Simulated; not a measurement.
**Calculated gradients around a point defect for TiO2 with carbon replacing Ti**

Defect: carbon replacing Ti, neutral cell, 36 atoms; a supercell of TiO2 (rutile type, P4_2/mnm) built from a structure deposited in the COD, with the ions relaxed around the defect (PBE, within the symmetry of the start).

Space group Pmmm (No. 47); a = 6.4944, b = 6.4944, c = 8.8722 Å.

| site | Wyckoff | site symmetry | x | y | z |
| --- | --- | --- | --- | --- | --- |
| C | 1a | mmm | 0.0000 | 0.0000 | 0.0000 |
| Ti2 | 2q | mm2 | 0.0000 | 0.0000 | 0.3263 |
| Ti4 | 1f | mmm | 0.5000 | 0.5000 | 0.0000 |
| Ti5 | 2t | mm2 | 0.5000 | 0.5000 | 0.3321 |
| Ti7 | 2s | mm2 | 0.5000 | 0.0000 | 0.1599 |
| Ti8 | 1d | mmm | 0.5000 | 0.0000 | 0.5000 |
| Ti10 | 2r | mm2 | 0.0000 | 0.5000 | 0.1604 |
| Ti11 | 1g | mmm | 0.0000 | 0.5000 | 0.5000 |
| O13 | 2i | 2mm | 0.3102 | 0.0000 | 0.0000 |
| O14 | 4w | .m. | 0.2999 | 0.0000 | 0.3343 |
| O16 | 2k | 2mm | 0.8029 | 0.5000 | 0.0000 |
| O17 | 4x | .m. | 0.8080 | 0.5000 | 0.3271 |
| O19 | 4v | m.. | 0.5000 | 0.3062 | 0.1675 |
| O20 | 2p | m2m | 0.5000 | 0.3053 | 0.5000 |
| O22 | 4u | m.. | 0.0000 | 0.8313 | 0.1325 |
| O23 | 2n | m2m | 0.0000 | 0.8023 | 0.5000 |

One atom of each set is listed.

Computed with an electronic-structure code: DFT, PBE, plane waves and PAW, scalar-relativistic, 420 eV cutoff, Γ-centred 3×3×2 k-points, Fermi–Dirac smearing 0.01 eV.

Conventions: |V_zz| ≥ |V_yy| ≥ |V_xx|, η = (V_xx − V_yy)/V_zz, C_Q = eQV_zz/h.

Moments used: Q(17O) = -25.58 mb; Q(47Ti) = 302.0 mb. A dash for C_Q marks nuclei without such a moment.

The last gradient column comes from a run on the pure host: its own cell of 6 atoms at the same lattice, PBE, 7×7×11 k-points, ions relaxed with PBE. Small differences can come from the two k-meshes. Its pressure is 5 GPa.

Task: List the sites by distance from the defect with their parameters.

Result: The run is not spin-polarised.

```
site  atoms alike  distance (Å)  to the next image (Å)  V_zz (10²¹ V/m²)     η  C_Q (MHz)  V_zz (η) in the pure host
   C            1          0.00                   6.49              2.33  0.09          –            Ti -1.99 (0.09)
 O22            4          1.61                   5.53             13.96  0.34      -8.64                2.39 (1.00)
 O13            2          2.01                   4.48              5.43  0.15      -3.36                2.39 (1.00)
 Ti2            2          2.89                   5.98              6.80  0.28       49.7               -1.99 (0.09)
 O16            2          3.49                   3.49              2.40  0.64      -1.48                2.39 (1.00)
 Ti7            2          3.54                   3.54             -2.80  0.77      -20.4               -1.99 (0.09)
Ti10            2          3.55                   3.55              9.70  0.29       70.8               -1.99 (0.09)
 Ti8            1          5.50                   5.50             -1.67  0.32      -12.2               -1.99 (0.09)
 O20            2          5.84                   5.84              1.96  0.65      -1.21                2.39 (1.00)
```

The nearest sites are listed, then the nearest (where missing) and the farthest of each element, and those where the tensor moves most: 9 of 16 sites, with |V_zz| up to 3.95 on the others.

Against the pure host, among the host's own atoms, the gradient tensor moves most on O22 at 1.61 Å, by 13.04 along its most changed direction (V_zz from 2.39 to 13.96, now along another axis); on O20, the farthest listed (5.84 Å), it moves by 0.77. On O22, Ti2 and Ti10 the largest value lies along another axis than in the host, so the two V_zz can't be compared directly.

The impurity has 4 O at 1.61 Å; also 2 O at 2.01 Å.

The defect repeats with the cell of 36 atoms, so it feels its images. O16, Ti7, Ti10, Ti8 and O20 lie about as near to a second image as to the first, so V_zz and η there (zeros too) aren't those beside a lone defect. The relaxation keeps the site symmetry mmm of the start, so the impurity can't leave its site; a start off the site could end lower. The symmetry of the start holds C at 1.61 Å from its nearest O, well beyond a usual C–O bond (about 1.4 Å). This is probably a saddle point: let free, the atom would likely move off the site and bind to fewer neighbours, so the values at and beside it aren't those of the real defect.

Cost: of two timed runs behind this (inputs of 6 to 36 atoms), the shorter needed 16 s of wall time and the longer 3.9 min, on one thread of Arm Neoverse V2. Launch command: `dft run input.yaml --threads 1 --pin off --max-ram 3072MiB --backend cpu --events-out ev --progress --plain --runs-dir out`. The machines were shared, so the times are rough. The program was a development build.
